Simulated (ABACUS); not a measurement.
The system is MnPt.

```xyz
2
Lattice="2.8300 0.0000 0.0000 0.0000 2.8300 0.0000 0.0000 0.0000 3.6600" Properties=species:S:1:pos:R:3 pbc="T T T"
Pt    1.4150    1.4150    1.8300
Mn    0.0000    0.0000    0.0000
```

| Quantity | Value |
| --- | --- |
| Program | ABACUS 3.10.1 |
| Task | single point |
| Functional | PBE |
| Potentials or basis | PseudoDojo NC SR 0.4.1 PBE standard |
| Cutoff | 1320 eV |
| Density cutoff | 5279 eV |
| Basis | plane waves |
| k mesh | 9 × 9 × 7 |
| Occupations | fermi-dirac, width 0.05 eV |
| Spin | collinear spin, ferromagnetic start |
| Starting moments | [0.0, 4.0] μB |

On this cell: pressure 5.5 GPa; largest force under 0.003 eV/Å; net moment 4.24 μB per cell; band gap on the k mesh none (metal or under the smearing width).

The same run follows on a disturbed copy (atoms moved at random, drawn with an rms of 0.05 Å):

```xyz
2
Lattice="2.8300 0.0000 0.0000 0.0000 2.8300 0.0000 0.0000 0.0000 3.6600" Properties=species:S:1:pos:R:3 pbc="T T T"
Pt    1.4439    1.4354    1.8402
Mn    0.0088    0.0120   -0.0332
```

Question: What changes?

Answer: The energy (extrapolated to zero smearing) moves by +4.2 meV/atom; pressure 5.7 GPa; largest force 0.353 eV/Å; net moment 4.24 μB per cell; band gap on the k mesh none (metal or under the smearing width).

Forces in eV/Å, atoms in the order of the input:
```
Pt  -0.090 -0.037 -0.340
Mn   0.090  0.037  0.340
```

Stress tensor (GPa, compression positive):
```
7.64 0.01 0.10
0.01 7.65 0.04
0.10 0.04 1.84
```

Run times: of two timed runs behind this (PBE single point; inputs of 2 atoms), the shorter took 44 s of wall time and the longer 3 min, on 4 MPI ranks of Intel Xeon Platinum 8488C (Sapphire Rapids). Launch command: `OMP_NUM_THREADS=1 mpirun -np 4 abacus > log`. The hosts were shared, so the times are rough.
